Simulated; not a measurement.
Carriers in RbLaS₂ (R-3m)

```yaml
crystal:
  lattice:
    - [2.13373, 1.23191, 7.54165]
    - [-2.13373, 1.23191, 7.54165]
    - [0.00000, -2.46382, 7.54165]
  atoms:
    - { symbol: Rb, position: [0.00000, 0.00000, 0.00000] }
    - { symbol: La, position: [0.50000, 0.50000, 0.50000] }
    - { symbol: S, position: [0.23303, 0.23303, 0.23303] }
    - { symbol: S, position: [0.76697, 0.76697, 0.76697] }
```

Computed, not measured; unless marked otherwise by PBEsol, all-electron LAPW, with spin-orbit coupling. k mesh 6×6×6, fixed occupations, basis error target 1 meV/atom. The cell was relaxed by PAW under this functional.

Extrema are searched on a 8×8×8 mesh and refined by Newton steps; masses come from band slopes 0.005 Å⁻¹ away, 1/m* = (1/ħ²) d²E/dk², negative for holes (the finite step makes the lightest masses up to about 3 % heavy). k is in units of the reciprocal vectors.

(1) Where are the band edges, and is the gap direct?

(2) What are the electron masses at the edge?

(3) What are the hole masses at the edge?

(4) What electronic dielectric constant and refractive index follow from the same bands (independent particles)?

(5) What gap does PAW give in the same cell?

(6) What does spin-orbit coupling change?

Results:

(1) The valence maximum lies at Gamma (0.000, 0.000, 0.000) and the conduction minimum at F (0.000, -0.500, -0.500), so the Kohn-Sham gap of 2.475 eV is indirect; the least direct gap on the mesh is 2.660 eV. A further valence extremum at F (0.000, -0.500, -0.500) lies 0.185 eV from the edge (3 equivalent points).

(2) The principal masses are 0.477, 0.503, 1.78 mₑ. One valley has a density-of-states mass (m₁m₂m₃)^(1/3) = 0.753; 3 valleys give N^(2/3) times that, 1.57; the direction-averaged conductivity mass 3/Σ(1/mᵢ) is 0.645 mₑ.

(3) The principal masses are 0.543, 0.543, 2.44 mₑ. One valley has a density-of-states mass (m₁m₂m₃)^(1/3) = 0.896; the direction-averaged conductivity mass 3/Σ(1/mᵢ) is 0.733 mₑ.

(4) ε∞ = (5.73, 5.73, 5.04), so n ≈ √ε∞ = 2.35 (mean over directions) well under the gap and the normal reflectivity is ((n − 1)/(n + 1))² = 0.162. Local fields, left out here, lower ε∞ by several per cent.

(5) 2.475 eV, 0 meV from the LAPW value.

(6) The gap goes from 2.520 to 2.475 eV. The valence levels at the maximum lie at 0.000, -0.078, -0.252 eV (pairs).

Known limits: semilocal gaps are low, and what follows the gap (onsets, screening, light masses) shifts with it; the frozen-core PAW files of the compared runs were fitted under PBE, their cores solved anew for this functional.

Run times: 4 timed runs behind this (inputs of 4 atoms) took 12 s to 5.9 min of wall time each, on 2 threads of Intel Xeon 6975P-C (Granite Rapids). For example: PBEsol band structure with spin-orbit coupling, 5.9 min. Launch command: `dft run input.yaml --threads 2 --pin off --max-ram 6144MiB --backend cpu --events-out ev --progress --plain --runs-dir out`. The hosts were shared, so the times are rough. The program was a development build.
